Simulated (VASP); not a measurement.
# ZrO2 (P4_2/nmc) in VASP: notebook

Runs on ZrO2. Level: PBE+U. Tasks: single point.

All numbers are computed with VASP 6.6.1; they aren't measurements. Logs are shortened: lines on timing, memory, paths and dates and some standing lists are left out, and cuts for length are marked.

## Step 1: The cell of the first run

The structure is tetragonal, space group P4_2/nmc (No. 137). The conventional cell has a = 3.596 Å, b = 3.596 Å, c = 5.177 Å, α = 90.00°, β = 90.00°, γ = 90.00°. Within 2.8 Å of Zr (site symmetry -4m2) lie 8 O at 2.08 to 2.37 Å. Within 2.8 Å of O (site symmetry 2mm) lie 4 Zr at 2.08 to 2.37 Å and 6 O at 2.59 Å.

## Step 2: Single point, PBE+U

INCAR

```
SYSTEM = ZrO2
PREC = Accurate
ENCUT = 520
EDIFF = 1E-7
ISMEAR = 0
SIGMA = 0.01
LREAL = .False.
LASPH = .True.
NELM = 150
ALGO = Normal
ISIF = 2
LWAVE = .False.
LCHARG = .True.
LMAXMIX = 4
LDAU = .True.
LDAUTYPE = 2
LDAUL = 2 -1
LDAUU = 4 0
LDAUJ = 0 0
LDAUPRINT = 1
GGA = PE
LELF = .True.
LVHAR = .True.
NBANDS = 33
LUSENCCL = .False.
```

KPOINTS

```
regular mesh
0
Gamma
  4 4 4
  0 0 0
```

POSCAR

```
ZrO2
1.0
    3.5961000000      0.0000000000      0.0000000000
    0.0000000000      3.5961000000      0.0000000000
    0.0000000000      0.0000000000      5.1770000000
Zr O
2 4
Direct
    0.0000000000      0.0000000000      0.0000000000
    0.5000000000      0.5000000000      0.5000000000
    0.0000000000      0.5000000000      0.2030000000
    0.0000000000      0.5000000000      0.7030000000
    0.5000000000      0.0000000000      0.2970000000
    0.5000000000      0.0000000000      0.7970000000
```

Potentials or basis: VASP PAW PBE potentials, release 64 (Zr_sv, O).

Launch:

```console
> cat potpaw_PBE.64/Zr_sv/POTCAR potpaw_PBE.64/O/POTCAR > POTCAR
> mpirun -np 1 vasp_std > vasp.out
```

OUTCAR:

```text
SYSTEM = ZrO2
   PREC = Accurate
   ENCUT = 520
   EDIFF = 1E-7
   ISMEAR = 0
   LREAL = .False.
   LASPH = .True.
   NELM = 150
   ISIF = 2
   GGA = PE

 ion  position               nearest neighbor table
   1  0.000  0.000  0.000-   3 2.08   6 2.08   3 2.08   6 2.08   5 2.37   4 2.37   5 2.37   4 2.37
                             2 3.63   2 3.63   2 3.63   2 3.63   2 3.63   2 3.63   2 3.63   2 3.63
   2  0.500  0.500  0.500-   4 2.08   5 2.08   5 2.08   4 2.08   3 2.37   6 2.37   3 2.37   6 2.37
                             1 3.63   1 3.63   1 3.63   1 3.63   1 3.63   1 3.63   1 3.63   1 3.63
   3  0.000  0.500  0.203-   1 2.08   1 2.08   2 2.37   2 2.37
   4  0.000  0.500  0.703-   2 2.08   2 2.08   1 2.37   1 2.37
   5  0.500  0.000  0.297-   2 2.08   2 2.08   1 2.37   1 2.37
   6  0.500  0.000  0.797-   1 2.08   1 2.08   2 2.37   2 2.37

  LATTYP: Found a simple tetragonal cell.
 ALAT       =     3.5961000000
 C/A-ratio  =     1.4396151386

  Lattice vectors:

 A1 = (   3.5961000000,   0.0000000000,   0.0000000000)
 A2 = (   0.0000000000,   3.5961000000,   0.0000000000)
 A3 = (   0.0000000000,   0.0000000000,   5.1770000000)

Analysis of symmetry for initial positions (statically):
=====================================================================
 Subroutine PRICEL returns:
 Original cell was already a primitive cell.

 Routine SETGRP: Setting up the symmetry group for a
 simple tetragonal supercell.

 Subroutine GETGRP returns: Found 16 space group operations
 (whereof  8 operations were pure point group operations)
 out of a pool of 16 trial point group operations.

The static configuration has the point symmetry D_2d.
 The point group associated with its full space group is D_4h.

Analysis of symmetry for dynamics (positions and initial velocities):
=====================================================================
 Subroutine PRICEL returns:
 Original cell was already a primitive cell.

 Routine SETGRP: Setting up the symmetry group for a
 simple tetragonal supercell.

 Subroutine GETGRP returns: Found 16 space group operations
 (whereof  8 operations were pure point group operations)
 out of a pool of 16 trial point group operations.

The dynamic configuration has the point symmetry D_2d.
 The point group associated with its full space group is D_4h.

 Subroutine INISYM returns: Found 16 space group operations
 (whereof  8 operations are pure point group operations),
 and found     1 'primitive' translations

----------------------------------------------------------------------------------------

                                     Primitive cell

  volume of cell :      66.9486

  direct lattice vectors                    reciprocal lattice vectors
     3.596100000  0.000000000  0.000000000     0.278079030  0.000000000  0.000000000
     0.000000000  3.596100000  0.000000000     0.000000000  0.278079030  0.000000000
     0.000000000  0.000000000  5.177000000     0.000000000  0.000000000  0.193162063

  length of vectors
     3.596100000  3.596100000  5.177000000     0.278079030  0.278079030  0.193162063

  position of ions in fractional coordinates (direct lattice)
     0.000000000  0.000000000  0.000000000
     0.500000000  0.500000000  0.500000000
     0.000000000  0.500000000  0.203000000
     0.000000000  0.500000000  0.703000000
     0.500000000  0.000000000  0.297000000
     0.500000000  0.000000000  0.797000000

  ion indices of the primitive-cell ions
   primitive index   ion index
                 1           1
[... 106 lines left out ...]
 Gauss-broadening in eV      SIGMA  =   0.01
  energy-cutoff  :      520.00
  volume of cell :       66.95
 maximum number of plane-waves:      1844
 NGX is ok and might be reduce to    28
   NGX = 13   NGY = 13   NGZ = 19

atom =   1  type =  1  l = 2

 onsite density matrix

spin component  1

  0.0648  0.0000  0.0000  0.0000  0.0000
  0.0000  0.1559 -0.0000  0.0000 -0.0000
  0.0000 -0.0000  0.0632 -0.0000  0.0000
  0.0000  0.0000 -0.0000  0.1559 -0.0000
  0.0000 -0.0000  0.0000 -0.0000  0.1751

spin component  2

  0.0648  0.0000  0.0000  0.0000  0.0000
  0.0000  0.1559 -0.0000  0.0000 -0.0000
  0.0000 -0.0000  0.0632 -0.0000  0.0000
  0.0000  0.0000 -0.0000  0.1559 -0.0000
  0.0000 -0.0000  0.0000 -0.0000  0.1751

 occupancies and eigenvectors

  o =  0.0632  v =  0.0000 -0.0000  1.0000  0.0000  0.0000  0.0000  0.0000  0.0000  0.0000  0.0000      0.0000  0.0000  0.0000  0.0000  0.0000  0.0000  0.0000  0.0000  0.0000  0.0000
  o =  0.0632  v =  0.0000  0.0000  0.0000  0.0000  0.0000  0.0000 -0.0000  1.0000  0.0000  0.0000      0.0000  0.0000  0.0000  0.0000  0.0000  0.0000  0.0000  0.0000  0.0000  0.0000
  o =  0.0648  v =  1.0000  0.0000  0.0000  0.0000  0.0000  0.0000  0.0000  0.0000  0.0000  0.0000      0.0000  0.0000  0.0000  0.0000  0.0000  0.0000  0.0000  0.0000  0.0000  0.0000
  o =  0.0648  v =  0.0000  0.0000  0.0000  0.0000  0.0000  1.0000  0.0000  0.0000  0.0000  0.0000      0.0000  0.0000  0.0000  0.0000  0.0000  0.0000  0.0000  0.0000  0.0000  0.0000
  o =  0.1559  v =  0.0000  0.8287  0.0000 -0.5597  0.0000  0.0000  0.0000  0.0000  0.0000  0.0000      0.0000  0.0000  0.0000  0.0000  0.0000  0.0000  0.0000  0.0000  0.0000  0.0000
  o =  0.1559  v =  0.0000  0.0000  0.0000  0.0000  0.0000  0.0000  0.8287  0.0000 -0.5597  0.0000      0.0000  0.0000  0.0000  0.0000  0.0000  0.0000  0.0000  0.0000  0.0000  0.0000
  o =  0.1559  v = -0.0000 -0.0000 -0.0000 -0.0000 -0.0000 -0.0000  0.5597  0.0000  0.8287  0.0000      0.0000  0.0000  0.0000  0.0000  0.0000  0.0000 -0.0000 -0.0000  0.0000  0.0000
  o =  0.1559  v = -0.0000  0.5597  0.0000  0.8287  0.0000 -0.0000 -0.0000 -0.0000 -0.0000 -0.0000      0.0000 -0.0000 -0.0000 -0.0000  0.0000  0.0000  0.0000  0.0000  0.0000  0.0000
  o =  0.1751  v =  0.0000  0.0000  0.0000  0.0000  0.0000  0.0000 -0.0000 -0.0000 -0.0000  1.0000      0.0000  0.0000  0.0000  0.0000  0.0000  0.0000  0.0000  0.0000  0.0000  0.0000
  o =  0.1751  v =  0.0000 -0.0000 -0.0000 -0.0000  1.0000  0.0000  0.0000  0.0000  0.0000  0.0000      0.0000  0.0000  0.0000  0.0000  0.0000  0.0000  0.0000  0.0000  0.0000  0.0000

atom =   2  type =  1  l = 2

 onsite density matrix

spin component  1

  0.0648  0.0000  0.0000  0.0000  0.0000
  0.0000  0.1559 -0.0000  0.0000 -0.0000
  0.0000 -0.0000  0.0632 -0.0000  0.0000
  0.0000  0.0000 -0.0000  0.1559 -0.0000
  0.0000 -0.0000  0.0000 -0.0000  0.1751

spin component  2

  0.0648  0.0000  0.0000  0.0000  0.0000
  0.0000  0.1559 -0.0000  0.0000 -0.0000
  0.0000 -0.0000  0.0632 -0.0000  0.0000
  0.0000  0.0000 -0.0000  0.1559 -0.0000
  0.0000 -0.0000  0.0000 -0.0000  0.1751

 occupancies and eigenvectors

  o =  0.0632  v =  0.0000 -0.0000 -1.0000 -0.0000  0.0000  0.0000  0.0000  0.0000  0.0000  0.0000      0.0000  0.0000  0.0000  0.0000  0.0000  0.0000  0.0000  0.0000  0.0000  0.0000
  o =  0.0632  v =  0.0000  0.0000  0.0000  0.0000  0.0000  0.0000 -0.0000 -1.0000 -0.0000  0.0000      0.0000  0.0000  0.0000  0.0000  0.0000  0.0000  0.0000  0.0000  0.0000  0.0000
  o =  0.0648  v =  1.0000  0.0000  0.0000  0.0000  0.0000  0.0000  0.0000  0.0000  0.0000  0.0000      0.0000  0.0000  0.0000  0.0000  0.0000  0.0000  0.0000  0.0000  0.0000  0.0000
  o =  0.0648  v =  0.0000  0.0000  0.0000  0.0000  0.0000  1.0000  0.0000  0.0000  0.0000  0.0000      0.0000  0.0000  0.0000  0.0000  0.0000  0.0000  0.0000  0.0000  0.0000  0.0000
  o =  0.1559  v =  0.0000  0.5979 -0.0000  0.8016  0.0000  0.0000  0.0000  0.0000  0.0000  0.0000      0.0000  0.0000  0.0000  0.0000  0.0000  0.0000  0.0000  0.0000  0.0000  0.0000
  o =  0.1559  v =  0.0000  0.0000  0.0000  0.0000  0.0000  0.0000  0.5979 -0.0000  0.8016  0.0000      0.0000  0.0000  0.0000  0.0000  0.0000  0.0000  0.0000  0.0000  0.0000  0.0000
  o =  0.1559  v =  0.0000  0.8016  0.0000 -0.5979  0.0000  0.0000  0.0000  0.0000  0.0000  0.0000      0.0000  0.0000  0.0000  0.0000  0.0000  0.0000  0.0000  0.0000  0.0000  0.0000
  o =  0.1559  v =  0.0000  0.0000  0.0000  0.0000  0.0000  0.0000  0.8016  0.0000 -0.5979  0.0000      0.0000  0.0000  0.0000  0.0000  0.0000  0.0000  0.0000  0.0000  0.0000  0.0000
  o =  0.1751  v =  0.0000  0.0000  0.0000  0.0000  0.0000  0.0000  0.0000 -0.0000  0.0000 -1.0000      0.0000  0.0000  0.0000  0.0000  0.0000  0.0000  0.0000  0.0000  0.0000  0.0000
  o =  0.1751  v =  0.0000  0.0000 -0.0000  0.0000 -1.0000  0.0000  0.0000  0.0000  0.0000  0.0000      0.0000  0.0000  0.0000  0.0000  0.0000  0.0000  0.0000  0.0000  0.0000  0.0000

 number of electron      48.0000021 magnetization

 Free energy of the ion-electron system (eV)
  ---------------------------------------------------
  ext. energy  EPLUGINS =         0.00000000
  ---------------------------------------------------
  free energy    TOTEN  =       -52.81367040 eV

  energy without entropy =      -52.81367040  energy(sigma->0) =      -52.81367040

 E-fermi :   6.8595     XC(G=0): -11.6953

 val. band max:        6.7515944391   @ k =   0.2500   0.2500   0.0000
 cond. band min:      11.5913492542   @ k =   0.0000   0.0000   0.0000
 fundamental gap:      4.8397548151
 Fermi energy:         6.8594638034

 k-point     1 :       0.0000    0.0000    0.0000
  band No.  band energies     occupation
      1     -41.4191      2.00000
      2     -41.3661      2.00000
      3     -19.8943      2.00000
      4     -19.3888      2.00000
      5     -19.3888      2.00000
      6     -19.2739      2.00000
[... 637 lines left out ...]
     32      13.8107      0.00000
     33      15.3957      0.00000

------------------------ aborting loop because EDIFF is reached ----------------------------------------

  FORCE on cell =-STRESS in cart. coord.  units (eV):
  Direction    XX          YY          ZZ          XY          YZ          ZX
  --------------------------------------------------------------------------------------
  -------------------------------------------------------------------------------------
  Total        6.5445967      6.5445967      5.9198745      0.0000000      0.0000000     -0.0000000
  in kB      156.6216463    156.6216463    141.6711418      0.0000000      0.0000000     -0.0000000
  external PRESSURE =     151.6381448 kB  Pullay stress =       0.0000000 kB

 VOLUME and BASIS-vectors are now :
 -----------------------------------------------------------------------------
  energy-cutoff  :      520.00
  volume of cell :       66.95
      direct lattice vectors                 reciprocal lattice vectors
     3.596100000  0.000000000  0.000000000     0.278079030  0.000000000  0.000000000
     0.000000000  3.596100000  0.000000000     0.000000000  0.278079030  0.000000000
     0.000000000  0.000000000  5.177000000     0.000000000  0.000000000  0.193162063

 POSITION                                       TOTAL-FORCE (eV/Angst)
 -----------------------------------------------------------------------------------
      0.00000      0.00000      0.00000         0.000000     -0.000000      0.000000
      1.79805      1.79805      2.58850         0.000000     -0.000000      0.000000
      0.00000      1.79805      1.05093         0.000000     -0.000000      0.476186
      0.00000      1.79805      3.63943         0.000000      0.000000      0.476186
      1.79805      0.00000      1.53757         0.000000     -0.000000     -0.476186
      1.79805      0.00000      4.12607         0.000000     -0.000000     -0.476186
 -----------------------------------------------------------------------------------
    total drift:                                0.000000      0.000000      0.000000

  FREE ENERGIE OF THE ION-ELECTRON SYSTEM (eV)
  ---------------------------------------------------
  free  energy   TOTEN  =       -52.8136704042 eV

  energy  without entropy=      -52.8136704042  energy(sigma->0) =      -52.81367040
```

It took 70 s on 1 × NVIDIA H100 80GB with 1 thread of Intel Xeon Platinum 8481C at 2.70GHz (Sapphire Rapids), shared host; peak memory 1.2 GiB.

What came out:

```
Free energy            : -52.8137 eV
Pressure               : 15.2 GPa
Largest force          : 0.476 eV/Å
Band gap on the k mesh : 4.84 eV (least direct gap 4.94 eV)
```

Forces in eV/Å, atoms in the order of the input:
```
Zr   0.000  0.000  0.000
Zr   0.000  0.000  0.000
O    0.000  0.000  0.476
O    0.000  0.000  0.476
O    0.000  0.000 -0.476
O    0.000  0.000 -0.476
```

Stress tensor (GPa, compression positive):
```
15.66  0.00  0.00
 0.00 15.66  0.00
 0.00  0.00 14.17
```

Eigenvalues of the final occupation matrices:
| site | spin | trace | eigenvalues |
| --- | --- | --- | --- |
| site 1 d | 1 | 0.61 | 0.06 0.06 0.16 0.16 0.18 |
| site 1 d | 2 | 0.61 | 0.06 0.06 0.16 0.16 0.18 |
| site 2 d | 1 | 0.61 | 0.06 0.06 0.16 0.16 0.18 |
| site 2 d | 2 | 0.61 | 0.06 0.06 0.16 0.16 0.18 |

Caveat: the k points lie up to 0.44 Å⁻¹ apart, so energies, pressures and gaps hold an error of the mesh.

## Step 3: Single point, PBE+U

INCAR: that of step 2 with these lines changed.

```diff
@@ -12,3 +12,3 @@
 LWAVE = .False.
-LCHARG = .True.
+LCHARG = .False.
 LMAXMIX = 4
@@ -17,3 +17,3 @@
 LDAUL = 2 -1
-LDAUU = 4 0
+LDAUU = 5 0
 LDAUJ = 0 0
@@ -21,4 +21,2 @@
 GGA = PE
-LELF = .True.
-LVHAR = .True.
 NBANDS = 33
```

KPOINTS is that of step 2.

POSCAR is that of step 2.

Potentials or basis: VASP PAW PBE potentials, release 64 (Zr_sv, O).

Launch:

```console
> cat potpaw_PBE.64/Zr_sv/POTCAR potpaw_PBE.64/O/POTCAR > POTCAR
> mpirun -np 1 vasp_std > vasp.out
```

Wall time 33 s (1 × NVIDIA H100 80GB with 1 thread of Intel Xeon Platinum 8481C at 2.70GHz (Sapphire Rapids), shared host); peak memory 1.2 GiB.

It converged, with:

```
Free energy            : -51.7751 eV
Pressure               : 17.6 GPa
Largest force          : 0.598 eV/Å
Band gap on the k mesh : 5.05 eV (least direct gap 5.15 eV)
```

Forces on the atoms (eV/Å):
```
Zr   0.000  0.000  0.000
Zr   0.000  0.000  0.000
O    0.000  0.000  0.598
O    0.000  0.000  0.598
O    0.000  0.000 -0.598
O    0.000  0.000 -0.598
```

Stress tensor (GPa, compression positive):
```
18.29  0.00  0.00
 0.00 18.29  0.00
 0.00  0.00 16.20
```

Levels at points of the mesh, in eV from the valence-band top:
```csv
k point,band 22,band 23,band 24,band 25,band 26,band 27
"(0.00, 0.00, 0.00)",-0.13,-0.13,-0.10,5.05,5.11,6.00
"(0.50, 0.00, 0.00)",-1.43,-0.08,-0.08,5.27,5.27,6.30
"(0.50, 0.50, 0.00)",-0.70,-0.28,-0.28,5.79,5.79,6.43
"(0.00, 0.00, 0.50)",-0.49,-0.04,-0.04,5.67,5.67,5.94
"(0.50, 0.00, 0.50)",-1.31,-0.96,-0.96,5.51,5.51,5.79
"(0.50, 0.50, 0.50)",-1.17,-0.03,-0.03,6.23,6.23,6.27
```

Eigenvalues of the final occupation matrices:
| site | spin | trace | eigenvalues |
| --- | --- | --- | --- |
| site 1 d | 1 | 0.59 | 0.06 0.06 0.15 0.15 0.17 |
| site 1 d | 2 | 0.59 | 0.06 0.06 0.15 0.15 0.17 |
| site 2 d | 1 | 0.59 | 0.06 0.06 0.15 0.15 0.17 |
| site 2 d | 2 | 0.59 | 0.06 0.06 0.15 0.15 0.17 |

Caveat: the k points lie up to 0.44 Å⁻¹ apart, so energies, pressures and gaps hold an error of the mesh. A k mesh can miss the band edges.
